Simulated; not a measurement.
Crystal: GeI2.

```
I Ge
1.0
     4.13000    0.00000    0.00000
    -2.06500    3.57668    0.00000
     0.00000    0.00000    6.79000
I Ge
2 1
Direct
  0.66667 0.33333 0.75000
  0.33333 0.66667 0.25000
  0.00000 0.00000 0.00000
```

| Property | Result |
| --- | --- |
| Program | unnamed code |
| Task | relaxation of cell and atoms |
| Functional | PBEsol |
| Dispersion | D4 |
| Potentials or basis | built-in PAW |
| Cutoff | 420 eV (not typed: the program's choice for these potentials) |
| k mesh | 8 × 8 × 4 |
| Occupations | fermi-dirac, width 0.05 eV |
| Spin | no spin polarisation |

At the start: volume 33.43 Å³/atom.

Problem. How do energy, volume and symmetry change on relaxing?

Solution. It ends after 6 steps and the volume is 33.05 Å³/atom (-1.1 %); space group P-3m1 (No. 164, to 0.05 Å).

The path:
| step | energy change (eV) | largest force (eV/Å) | volume (Å³) |
| --- | --- | --- | --- |
| 1 | 0.0000 | 0.2960 | 100.30 |
| 2 | -0.0023 | 0.2807 | 97.42 |
| 3 | -0.0192 | 0.0022 | 99.53 |
| 4 | -0.0196 | 0.0010 | 99.36 |
| 5 | -0.0198 | 0.0001 | 99.16 |
| 6 | -0.0197 | 0.0001 | 99.16 |

Final structure:
```xyz
3
Lattice="4.1490 0.0000 0.0000 -2.0745 3.5931 0.0000 0.0000 0.0000 6.6516" Properties=species:S:1:pos:R:3 pbc="T T T"
I     2.0745    1.1977    4.9143
I     0.0000    2.3954    1.7373
Ge    0.0000    0.0000    0.0000
```

Caveat: the plane-wave basis is chosen anew once the cell has moved, so the energies of steps on either side of that aren't comparable; the PAW data sets come from PBE, with cores solved anew for the run's functional, which leaves a small shift of forces and pressure.

Run time: the PBEsol+D4 cell relaxation behind this (3 atoms in its input) took 18 s of wall time on 2 threads of Arm Neoverse V1, with a peak memory of 0.43 GiB. Launch command: `dft run input.yaml --threads 2 --pin off --max-ram 5632MiB --backend cpu --events-out ev --progress --plain --runs-dir out`. The host was shared, and the program was a development build.
